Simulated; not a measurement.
KAlH₄ — ⁴¹K NMR of the central transition

Cell: an entry of the Crystallography Open Database (COD; perhaps a calculated or model structure), ions relaxed with PBE at fixed cell.

Space group I4_1/a:1 (No. 88); a = 5.4420, c = 12.6610 Å.

| site | Wyckoff | site symmetry | x | y | z |
| --- | --- | --- | --- | --- | --- |
| K | 4a | -4.. | 0.0000 | 0.5000 | 0.2500 |
| Al | 4b | -4.. | 0.5000 | 0.0000 | 0.2500 |
| H | 16f | 1 | 0.7306 | 0.0954 | 0.1778 |

One atom of each set is listed; the run and its k-mesh use a cell of 12 atoms with edges of 7.41, 7.41, 7.41 Å.

Method: Kohn–Sham DFT, PBE, plane waves and PAW, scalar-relativistic, 420 eV cutoff, Γ-centred 7×7×7 k-points, Fermi–Dirac smearing 0.02 eV.

⁴¹K has I = 3/2 and Q = 73.40 mb (Pyykkö 2018); at 16.4 T its Larmor frequency is ν₀ = 17.9 MHz. Only the quadrupole interaction is simulated: positions count from each site's isotropic chemical shift, and J coupling is left out, as are shift anisotropy and dipolar coupling, which fast spinning averages.

Task: Give C_Q, η, the quadrupolar product P_Q = |C_Q|(1 + η²/3)^½, the second-order isotropic shift and the breadth of the pattern (fast magic-angle spinning) for each K site.

Result: 

```csv
site,first shell,C_Q (MHz),η,P_Q (MHz),δ_QIS (ppm),breadth (kHz)
K,8 H at 2.74–2.80 Å,-0.335,0.00,0.335,-8.76,0.336
```

δ_QIS = −(ν_Q²/30ν₀²)[I(I+1) − 3/4](1 + η²/3) × 10⁶ ppm with ν_Q = 3|C_Q|/[2I(2I−1)]; it falls as 1/B₀² in ppm, and the breadth as 1/B₀ in kHz.

An axis of threefold or higher order runs through K, so V_zz lies along it and η is zero.

Cost: the run behind this (12 atoms in its input) took 27 s of wall time on one thread of Intel Xeon 6975P-C (Granite Rapids). The command was `dft run input.yaml --threads 1 --pin off --max-ram 2560MiB --backend cpu --events-out ev --progress --plain --runs-dir out`. The host was shared, so the time is rough. The program was a development build.
